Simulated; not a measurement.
The system is Te2Au.

```xyz
3
Lattice="3.5974 -2.2073 0.0000 3.5974 2.2073 0.0000 -0.0034 0.0000 5.0703" Properties=species:S:1:pos:R:3 pbc="T T T"
Au    0.0000    0.0000    0.0000
Te    2.2326    0.0000    3.6084
Te    4.9587    0.0000    1.4619
```

- Program: an electronic-structure code
- Task: relaxation of cell and atoms
- Functional: PBEsol
- Dispersion: D4
- Potentials or basis: built-in PAW
- Cutoff: 420 eV (not typed: the program's choice for these potentials)
- k mesh: 7 × 7 × 5
- Occupations: fermi-dirac, width 0.05 eV
- Spin: no spin polarisation

At the start: volume 26.84 Å³/atom.

Problem. How do energy, volume and symmetry change on relaxing?

Solution. It ends after 9 steps and the volume is 24.74 Å³/atom (-7.8 %); space group P-3m1 (No. 164, to 0.05 Å).

Step by step:
```csv
step,energy change (eV),largest force (eV/Å),volume (Å³)
1,0.0000,0.1318,80.52
2,-0.0965,0.4455,72.75
3,-0.1484,0.2262,74.25
4,-0.1534,0.3021,74.73
5,-0.1623,0.0640,74.03
6,-0.1641,0.0048,74.17
7,-0.1642,0.0030,74.21
8,-0.1642,0.0010,74.23
9,-0.1628,0.0007,74.23
```

Final structure:
```cif
data_structure
_symmetry_space_group_name_H-M 'P 1'
_symmetry_Int_Tables_number 1
_cell_length_a 4.1172
_cell_length_b 4.1172
_cell_length_c 5.0563
_cell_angle_alpha 90.016
_cell_angle_beta 90.016
_cell_angle_gamma 60.007
_cell_volume 74.23
loop_
_atom_site_label
_atom_site_type_symbol
_atom_site_fract_x
_atom_site_fract_y
_atom_site_fract_z
_atom_site_occupancy
Au1 Au 0.00000 0.00000 0.00000 1
Te1 Te 0.33337 0.33337 0.70906 1
Te2 Te 0.66663 0.66663 0.29094 1
```

Caveat: the plane-wave basis is chosen anew once the cell has moved, so the energies of steps on either side of that aren't comparable; pairwise dispersion overbinds metals, which lowers pressure and volume; the PAW data sets come from PBE, with cores solved anew for the run's functional, which leaves a small shift of forces and pressure.

The PBEsol+D4 cell relaxation behind this (3 atoms in its input) took 38 s of wall time on 2 threads of Arm Neoverse V2, with a peak memory of 0.46 GiB. The command was `dft run input.yaml --threads 2 --pin off --max-ram 5632MiB --backend cpu --events-out ev --progress --plain --runs-dir out`. The host was shared, and the program was a development build.
